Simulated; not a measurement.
**Sn (beta): from the first guess to the electronic structure**

Task: find the zero-pressure cell of Sn (beta) and describe its electrons.

Program: an electronic-structure code. Level of theory: DFT LDA, scalar-relativistic, plane waves, PAW. These are calculated values, not measurements.

**Measured values to compare with.**

White tin ($\beta$-Sn): measured values

Q: Which phase is meant, and what are its cell and bond lengths?
A: The phase is metallic white tin, tetragonal $I4_1/amd$, which survives metastably at low temperature, where grey tin is stable. Rietveld refinement of the tin in a ball-milled Si-Ni-Sn-Al composite gives $a = 5.8303 \pm 0.0002$ Å and $c = 3.1822 \pm 0.0001$ Å [7, 8]. Scanning 3DXRD on a whisker from a tin coating on copper gives smaller averages, 5.812 and 3.170 Å, which the source warns may not be stress-free [9]; the composite agrees better with the usual 5.83 and 3.18 Å. EXAFS on bulk tin at room temperature finds four neighbours at 3.02 Å and two at 3.18 Å [10]. Thermal expansion up to room temperature lengthens the cell by some tenths of a per cent over a static one, more along $c$ than along $a$.

Q: At what temperature does it become superconducting?
A: Resistance falls sharply to zero at 3.8 K in a film grown by molecular beam epitaxy on an InAlSb buffer [1]. Magnetometry on a $^{119}$Sn foil gives $3.85 \pm 0.05$ K [2]. Both lie slightly above the usual bulk value of 3.7 K.

Q: What is the $^{119}$Sn isomer shift?
A: At room temperature, relative to BaSnO$_3$, it is $2.56 \pm 0.01$ mm/s for $\beta$-Sn in a decomposed Sr-Sn-O sample [3] and $2.56 \pm 0.02$ mm/s for bulk metal [5]. A 30 nm polycrystalline film on SiO$_2$/Si gives $2.64 \pm 0.01$ mm/s relative to SnO$_2$ [4]. The two oxides have nearly the same zero, so the choice of reference does not explain the difference. A value quoted from earlier work is 2.60 mm/s at 4.2 K [3].

Q: How does the Knight shift respond to pressure?
A: NMR on high-purity powder gives the perpendicular component for $^{119}$Sn minus the $^{63}$Cu shift of copper metal. At 4.2 K this difference falls from 0.439% at ambient pressure to 0.342% at 9.33 GPa; at room temperature it falls from 0.463% to 0.363% at 8.89 GPa [11]. The copper shift must be added to obtain that of tin itself.

Q: What is known of its vibrations and its reaction with lithium?
A: The film on InAlSb shows a Raman peak at 125 cm$^{-1}$, assigned to the optical phonon of $\beta$-Sn [1]. In lithium cells at room temperature, the plateau assigned to Li$_2$Sn$_5$ formation lies at 0.64 V against Li/Li$^+$ [6]. Being measured under current during lithiation, it lies below the equilibrium voltage.

Sources

[1] "Controlling structural phases of Sn through lattice engineering" (2024, arXiv:2407.17609)
[2] "The influence of phonon softening on the superconducting critical temperature of Sn nanostructures" (2020, doi:10.1038/s41598-020-62617-4)
[3] "Negative ionic states of tin in the oxide superconductor Sr$_{3-x}$SnO revealed by M\"{o}ssbauer spectroscopy" (2019, arXiv:1911.12934)
[4] "Structural and electronic properties of the pure and stable elemental 3D topological Dirac semimetal $\alpha$-Sn" (2019, arXiv:1912.01470)
[5] "Role of Structure and Composition on the Performances of P-Type Tin Oxide Thin-Film Transistors Processed at Low-Temperatures" (2019, doi:10.3390/nano9030320)
[6] "Structural and Electrochemical Properties of Type VIII Ba8Ga16−δSn30+δ Clathrate (δ ≈ 1) during Lithiation" (2021, doi:10.1021/acsami.1c07240)
[7] "Role of silicon and carbon on the structural and electrochemical properties of Si-Ni$_{3.4}$Sn$_4$-Al-C anodes for Li-ion batteries" (2020, arXiv:2006.12552)
[8] "Impact of Surface Chemistry of Silicon Nanoparticles on the Structural and Electrochemical Properties of Si/Ni3.4Sn4 Com-posite Anode for Li-Ion Batteries" (2021, arXiv:2101.01560)
[9] "Scanning 3DXRD Measurement of Grain Growth, Stress, and Formation of Cu6Sn5 around a Tin Whisker during Heat Treatment" (2019, doi:10.3390/ma12030446)
[10] "Metallic tin quantum sheets confined in graphene toward high-efficiency carbon dioxide electroreduction" (2016, doi:10.1038/ncomms12697)
[11] "Space efficient opposed-anvil high-pressure cell and its application to optical and NMR measurements up to 9 GPa" (2009, arXiv:0910.1767)

The values used for the comparison:

From a printed reference work, data compilation, for a bulk crystal of Sn: lattice constant a 5.8315 Å.

“Diffuse scattering in metallic tin polymorphs”, 2013, arxiv:1310.3080 quotes, for a bulk crystal of Sn: lattice constant c 3.182 Å.

The results are compared with them further down.

**1. The structure to begin with**

The structure is tetragonal, space group I4_1/amd (No. 141). Conventional cell: a = 5.832 Å, b = 5.832 Å, c = 3.182 Å, α = 90.00°, β = 90.00°, γ = 90.00°. Sn (site symmetry -4m2) is surrounded by 6 Sn at 3.02 to 3.18 Å.

Structure file:

```
CELL_PARAMETERS angstrom
-2.91590 2.91590 1.59095
2.91590 -2.91590 1.59095
2.91590 2.91590 -1.59095
ATOMIC_POSITIONS crystal
Sn 0.75000 0.25000 0.50000
Sn 0.00000 0.00000 0.00000
```

**2. Full relaxation**

The input, input.yaml:

```yaml
crystal:
  lattice:
    - [-2.9159, 2.9159, 1.59095]
    - [2.9159, -2.9159, 1.59095]
    - [2.9159, 2.9159, -1.59095]
  atoms:
    - { symbol: Sn, position: [0.75, 0.25, 0.5] }
    - { symbol: Sn, position: [0.0, 0.0, 0.0] }
basis:
  ecutwfc: 420
  ecutrho_ratio: 4
kpoints:
  mp_grid: { grid: [16, 16, 16] }
hamiltonian:
  xc: lda
scf:
  occupations: { method: gaussian, width: 0.05 }
output:
  forces: true
  stress: true
  eigenvalues: true
relax:
  f_tol: 0.01
  max_steps: 60
  cell: { stress_tol: 0.15 }
```

Output, cut to the lines that bear on the results:

```text
Warning: RAYON_NUM_THREADS=4 ignored (pool sized by the plan → 4); use --threads N
[...]
Pseudopotentials: kind: paw
Pseudopotential: Sn, paw, valence charge 14, recommended cutoff 420 eV (normal), Sn.paw
Functional definition: SPW92
[...]
Crystal: 2 atoms, lattice volume = 54.108 Å³
Basis set: ecut = 420 eV, 1061 PW (Γ)
Bands: 18, of which v1, the nominal top of the filled ones, is band 14 counted from 1 (13 counted from 0)
Symmetry: 16 space group operations
Space group: I41/amd (ITA 141), of the structure as read, at distance tolerance 3.8e-5 Å
k-points: 349 of 4096
[...]
SCF iter   1: F=—  HF=-11759.067173 eV  |F-HF|=—  |Δ(HF+E_count)|=         —  Δρ=6.54e-3  dr2=1.04e-2  ethr=1.77e-3  ⟨swp⟩=6.0  Hψ=32362  notcnv=0
[...]
relax step   1: F+E_penalty+E_count = -11759.05992796 eV  Δ(F+E_penalty+E_count) = +0.000e0 eV  max|allowed force component| = 2.082e-17 eV/Å  Δτ_max = 0.0000 Å  P = -1.840 GPa  Ω = 54.108 Å³  (7 SCF iters, dr2 threshold 1.00e-7 eV, accepted)
[...]
relax step   4: F+E_penalty+E_count = -11759.07193657 eV  Δ(F+E_penalty+E_count) = -8.130e-5 eV  max|allowed force component| = 2.602e-18 eV/Å  Δτ_max = 0.0000 Å  P = -0.005 GPa  Ω = 52.323 Å³  energy of the carried Pulay correction = +2.968e-4 eV  (3 SCF iters, dr2 threshold 1.01e-7 eV, accepted)
[...]
relax step   5: F+E_penalty+E_count = -11759.07164925 eV  Δ(F+E_penalty+E_count) = +2.873e-4 eV  max|allowed force component| = 6.939e-18 eV/Å  Δτ_max = 0.0000 Å  P = -0.006 GPa  Ω = 52.323 Å³  stress off target by 7.81e-2 GPa  SCF on the basis re-selected at this cell (its energy is not [...]
SCF converged after 4 iterations
Free energy (F): -11759.071649 eV
[...]
E sigma→0 (E₀):  -11759.071082 eV
Entropy (-TS):   -0.001134 eV (-0.567 meV/atom)
Fermi energy:    10.961842 eV
[...]
--- Forces (eV/Å), atoms counted from 1 ---
  atom   1  Sn     0.00000000    -0.00000000     0.00000000
  atom   2  Sn    -0.00000000     0.00000000     0.00000000
[...]
--- Stress (GPa, compression-positive) ---
        0.030255       0.000000      -0.000000
        0.000000       0.030255      -0.000000
       -0.000000      -0.000000      -0.078056
  P = ⅓ Tr σ = -0.0058 GPa (-0.058 kbar)
--- Band table (eV; the first three rows and the last of 349) ---
  k-point 0: bands = ["-10.6445", "-10.5573", "-10.5055", "-10.4986", "-10.3157", "-10.3157", "-10.3045", "-10.3045", "-10.2134", "-10.0949", "-0.4903", "7.1976", "8.8524", "8.8524", "13.9553", "17.2190", "17.2190", "18.1077"]
[...]
--- Relaxed structure (4 steps of the walk, 4 accepted, 1 SCFs on fresh bases) ---
  F+E_penalty+E_count = -11759.07164925 eV   max|allowed force component| = 6.939e-18 eV/Å   (the final SCF, on the basis selected at the relaxed cell)
  cell:  # Å, volume = 52.3225 Å³
    - [-2.8935485486873143, 2.8935485486873143, 1.5623096960927316]
    - [2.8935485486873143, -2.8935485486873143, 1.5623096960927316]
    - [2.8935485486873143, 2.8935485486873143, -1.5623096960927316]
  atoms:
    - { symbol: Sn, position: [0.75, 0.25000000000000006, 0.5] }
    - { symbol: Sn, position: [4.1280778327172487e-36, 2.0640389163586243e-36, 6.192116749075873e-36] }
```

Run time: 12 s. Hardware: 4 threads of an x86-64 CPU, shared host; peak memory 0.72 GiB.

Step by step:

| step | energy from step 1 (meV/atom) | largest force component (eV/Å) | pressure (GPa) | volume (Å³/atom) |
| --- | --- | --- | --- | --- |
| 1 | 0.0 | 0.000 | -1.84 | 27.054 |
| 2 | -4.9 | 0.000 | 0.93 | 25.767 |
| 3 | -6.0 | 0.000 | -0.04 | 26.174 |
| 4 | -6.0 | 0.000 | 0.00 | 26.161 |
| 5 | -5.9 | 0.000 | -0.01 | 26.161 |

Step 1 is the start. Step 5 repeats the geometry before it on a plane-wave basis chosen anew for the final cell, which shifts the energy by +0.1 meV/atom. The run keeps the 16 symmetry operations that it found, so it can't reach a distortion that breaks them.

Result: volume 26.161 Å³/atom, pressure -0.01 GPa, no gap.

**3. The cell, before and after**

How the cell compares, before and after:

| cell as typed | before | after | change |
| --- | --- | --- | --- |
| a (Å) | 4.420 | 4.380 | -0.9 % |
| b (Å) | 4.420 | 4.380 | -0.9 % |
| c (Å) | 4.420 | 4.380 | -0.9 % |
| α (°) | 97.44 | 97.31 | -0.14° |
| β (°) | 97.44 | 97.31 | -0.14° |
| γ (°) | 137.81 | 138.21 | +0.40° |
| volume (Å³/atom) | 27.054 | 26.161 | -3.3 % |
| shortest distance (Å) | 3.022 | 2.997 | -0.8 % |
| space group | I4_1/amd | I4_1/amd | same |

**4. Bands and density of states at the final cell**

The input, input.yaml:

```yaml
crystal:
  lattice:
    - [-2.8935485487, 2.8935485487, 1.5623096961]
    - [2.8935485487, -2.8935485487, 1.5623096961]
    - [2.8935485487, 2.8935485487, -1.5623096961]
  atoms:
    - { symbol: Sn, position: [0.75, 0.25, 0.5] }
    - { symbol: Sn, position: [0.0, 0.0, 0.0] }
basis:
  ecutwfc: 420
  ecutrho_ratio: 4
kpoints:
  mp_grid: { grid: [16, 16, 16] }
  band_path:
    path:
      - [[0.0, 0.0, 0.0], [0.0, 0.0, 0.5], [-0.5, 0.5, 0.5], [0.0, 0.0, 0.0], [0.32288073, 0.32288073, -0.32288073]]
      - [[-0.32288073, 0.67711927, 0.32288073], [-0.5, 0.5, 0.5]]
      - [[0.0, 0.0, 0.5], [0.25, 0.25, 0.25], [0.0, 0.5, 0.0], [0.0, 0.0, 0.0]]
    npoints: 14
hamiltonian:
  xc: lda
scf:
  occupations: { method: gaussian, width: 0.05 }
output:
  forces: true
  stress: true
  eigenvalues: true
  populations: true
  dos: { projected: true, de: 0.02, nscf_kmesh: { grid: [24, 24, 24] } }
  bader: true
```

Output:

```text
Warning: RAYON_NUM_THREADS=4 ignored (pool sized by the plan → 4); use --threads N
Engine: dft, x86_64-unknown-linux-gnu
[... 3 set-up lines as earlier in the session ...]
  exchange = slater_x
  correlation = pw_c
Crystal: 2 atoms, lattice volume = 52.323 Å³
Basis set: ecut = 420 eV, 1021 PW (Γ)
Bands: 18, of which v1, the nominal top of the filled ones, is band 14 counted from 1 (13 counted from 0)
[... 1 set-up line as earlier in the session ...]
Space group: I41/amd (ITA 141), of the structure as read, at distance tolerance 3.7e-5 Å
k-points: 349 of 4096
Non-local potential: Sn, projectors of the file, l = 0: 2, l = 1: 2, l = 2: 2, l = 3: 2
PAW form: soft (Blöchl's): semilocal exchange-correlation on the pseudo side does not see the compensation charge
PAW frozen core: Sn, regenerated for the run's functional, and the local potential with it (the file was generated under x = pbe(κ = 0.804, μ = 0.2195149727645171), c = pbe(β = 0.06672455060314922))
PAW one-centre angular grid: Sn, 590 points (default); XC on 64 Gauss nodes
Initial density: superposition of atomic densities (neutral atoms: chi_scale 0, normalization atom), corrected by the library's trained network
Initial wavefunctions: pseudopotential atomic-orbital guess
Functional: x = slater, c = lda
SCF iter   1: F=—  HF=-11759.078900 eV  |F-HF|=—  |Δ(HF+E_count)|=         —  Δρ=6.75e-3  dr2=1.06e-2  ethr=1.77e-3  ⟨swp⟩=6.0  Hψ=32309  notcnv=0
preconditioner: auto → Kerker (q_TF=auto, 2.458 Å⁻¹)  [metal: Δε(μ)=0.024 eV  Ē_g=20.264 eV  σ=0.050 eV  W_gap=0.26  n_scr=16 (ndim 8)  ℏωp=27.2 eV  f_vac=0.000  D(μ)=0.92/eV (n_scr^D=4)]
SCF iter   2: F=—  HF=-11759.072801 eV  |F-HF|=—  |Δ(HF+E_count)|=   6.10e-3  Δρ=3.58e-3  dr2=3.09e-3  ethr=3.77e-5  ⟨swp⟩=2.1  Hψ=11135  notcnv=0  defer=59
SCF iter   3: F=—  HF=-11759.071727 eV  |F-HF|=—  |Δ(HF+E_count)|=   1.07e-3  Δρ=4.82e-4  dr2=1.75e-4  ethr=1.10e-5  ⟨swp⟩=2.0  Hψ=9708  notcnv=0  defer=59
SCF iter   4: F=—  HF=-11759.071685 eV  |F-HF|=—  |Δ(HF+E_count)|=   4.20e-5  Δρ=4.17e-4  dr2=4.43e-5  ethr=6.25e-7  ⟨swp⟩=2.0  Hψ=11108  notcnv=0  defer=59
SCF iter   5: F=—  HF=-11759.071650 eV  |F-HF|=—  |Δ(HF+E_count)|=   3.44e-5  Δρ=6.22e-5  dr2=3.14e-6  ethr=1.58e-7  ⟨swp⟩=2.0  Hψ=11066  notcnv=0  defer=59
SCF iter   6: F=—  HF=-11759.071650 eV  |F-HF|=—  |Δ(HF+E_count)|=   5.59e-7  Δρ=4.82e-5  dr2=1.22e-6  ethr=1.12e-8  ⟨swp⟩=1.0  Hψ=6218  notcnv=0  defer=59
SCF iter   7: F=-11759.071649 eV  HF=-11759.071649 eV  |F-HF|=2.60e-8  |Δ(HF+E_count)|=   6.50e-7  Δρ=7.35e-6  dr2=2.35e-8  ethr=3.57e-10  ⟨swp⟩=4.0  Hψ=28188  notcnv=0
SCF 1 converged in 7 iterations: F = -11759.071649 eV  dr2 = 2.35e-8
NSCF: frozen V_eff on 115 k-points
NSCF: frozen V_eff on 1063 k-points
SCF converged after 7 iterations
Free energy (F): -11759.071649 eV
Harris-Foulkes:  -11759.071649 eV  (|F-HF|=2.60e-8)
Internal energy: -11759.070515 eV  (E = F + TS)
E sigma→0 (E₀):  -11759.071082 eV
Entropy (-TS):   -0.001134 eV (-0.567 meV/atom)
Fermi energy:    10.961806 eV
--- Per-component energies (eV) ---
  E_band       = -157.302561
  E_kinetic    = 376.993457
  E_local      = -1660.189285  (includes V_loc(G=0)·N_el)
  E_nonlocal   = -56.011714
  E_hartree    = 1044.963383
  E_xc         = -758.996809
  E_vxc        = -198.412764  (∫ρ·V_xc dr)
  E_paw        = -7989.301940  (= ΣΔE_a)
  E_vpaw       = -709.599274  (= ΣTr[D̂ρ^β])
  E_aug_tail   = -0.000001  (compensation charges beyond the density's cutoff)
  E_ewald      = -2717.377402
  E_core_change = 0.849796  (= ΣΔE_core)
  E_smearing   = -0.001134  (= −TS)
  E_closure    = 0.000000  (closes the sum)
  Σ components = -11759.071649   (vs F -11759.071649, Δ=0.00e0)
--- Forces (eV/Å), atoms counted from 1 ---
  atom   1  Sn     0.00000000    -0.00000000     0.00000000
  atom   2  Sn    -0.00000000     0.00000000    -0.00000000
  max |Σ_I F_I| component: 1.39e-17 eV/Å
--- Stress (GPa, compression-positive) ---
        0.030316       0.000000       0.000000
        0.000000       0.030316      -0.000000
        0.000000      -0.000000      -0.078068
  P = ⅓ Tr σ = -0.0058 GPa (-0.058 kbar)
--- Band table (eV; the first three rows and the last of 349) ---
  k-point 0: bands = ["-10.6448", "-10.5576", "-10.5058", "-10.4988", "-10.3160", "-10.3160", "-10.3048", "-10.3048", "-10.2137", "-10.0952", "-0.4903", "7.1975", "8.8524", "8.8524", "13.9553", "17.2190", "17.2190", "18.1077"]
  k-point 1: bands = ["-10.6411", "-10.5582", "-10.5028", "-10.5009", "-10.3177", "-10.3141", "-10.3039", "-10.3035", "-10.2158", "-10.0990", "-0.4543", "6.8457", "8.8957", "9.1348", "14.1224", "16.8618", "17.0058", "18.1419"]
  k-point 2: bands = ["-10.6302", "-10.5598", "-10.5070", "-10.4936", "-10.3230", "-10.3090", "-10.3015", "-10.2998", "-10.2222", "-10.1098", "-0.3463", "6.1363", "9.0254", "9.6454", "14.6139", "16.1381", "16.4738", "17.9968"]
  k-point 348: bands = ["-10.5702", "-10.5702", "-10.3547", "-10.3547", "-10.3360", "-10.3360", "-10.3126", "-10.3126", "-10.2998", "-10.2998", "3.1917", "3.1917", "5.9639", "5.9639", "16.2684", "16.2684", "20.4502", "20.4502"]
--- Löwdin populations: 2 sites ---
  site symbol       q [e]
     0     Sn     13.9706
     1     Sn     13.9706
  spilling = 0.002100 (of n_electrons = 28.000000)
--- Bader charges: 2 sites ---
  site symbol  charge [e]  shift [e]
     0     Sn      0.0000     0.0000
     1     Sn      0.0000     0.0000
  estimated error of the sums over rays = 1.0e-4 e
```

It took 10 s on 4 threads of an x86-64 CPU, shared host; peak memory 0.92 GiB.

This gives: volume 26.161 Å³/atom, pressure -0.01 GPa, no gap.

Band energies at the corners of the path (eV from the Fermi level), the three nearest on each side:

| point | filled | empty |
| --- | --- | --- |
| Γ | -3.76 -2.11 -2.11 |  |
| X | -9.16 -9.16 | 0.54 0.54 1.54 |
| M | -7.77 -5.00 -5.00 |  |
| Z | -3.20 -2.99 -2.99 |  |
| Z0 | -3.20 -2.99 -2.99 |  |
| P | -6.05 -3.68 -3.68 |  |
| N | -2.38 -1.82 -1.17 | 2.29 |

Empty levels over 2.5 eV, where the set of bands solved is no longer complete, are left out.

Where fewer filled levels are listed, no further ones lie within 9 eV under the Fermi level in the band file.

Bands that cross the Fermi level on the path (counted from 0), with the number of crossings: 12: 3, 13: 7, 14: 4, 15: 2.

The density of states, summed over windows 1 eV wide (Fermi level at zero):

| from | to | total | Sn 5p | Sn 5s |
| --- | --- | --- | --- | --- |
| -7 | -6 | 0.70 | 0.20 | 0.50 |
| -6 | -5 | 0.56 | 0.21 | 0.35 |
| -5 | -4 | 0.43 | 0.24 | 0.19 |
| -4 | -3 | 0.83 | 0.67 | 0.15 |
| -3 | -2 | 0.92 | 0.77 | 0.14 |
| -2 | -1 | 1.20 | 1.07 | 0.11 |
| -1 | 0 | 1.00 | 0.86 | 0.12 |
| 0 | 1 | 0.93 | 0.74 | 0.17 |
| 1 | 2 | 0.93 | 0.72 | 0.18 |

Below -7 eV the file holds 1.9 more states, down to its end at -10 eV.

**5. Results**

| quantity | value |
| --- | --- |
| space group | I4_1/amd (No. 141) |
| conventional cell | a = 5.787 Å, b = 5.787 Å, c = 3.125 Å, α = 90.00°, β = 90.00°, γ = 90.00° |
| volume | 26.161 Å³/atom |
| pressure | -0.01 GPa |
| gap | none (metal) |
| states at the Fermi level | 0.91 per eV per cell |

What this shows: Over the one relaxation shown the cell moved from 27.05 to 26.16 Å³/atom, a change of -3.3 %, where the pressure is zero within 0.01 GPa. There is no gap at this level of theory; the largest share of the states at the Fermi level is Sn 5p (84 % of the projected weight). Against the measured lattice constant a of Sn, 5.8315 Å (a printed reference work, data compilation), the calculated 5.787 Å is off by -0.8 %. The calculation is for 0 K without zero-point motion. Against the measured lattice constant c of Sn, 3.182 Å (quoted in “Diffuse scattering in metallic tin polymorphs”, 2013, arxiv:1310.3080), the calculated 3.125 Å is off by -1.8 %. Spin–orbit coupling is left out, though the cell holds Sn; it can open a gap where p bands cross.
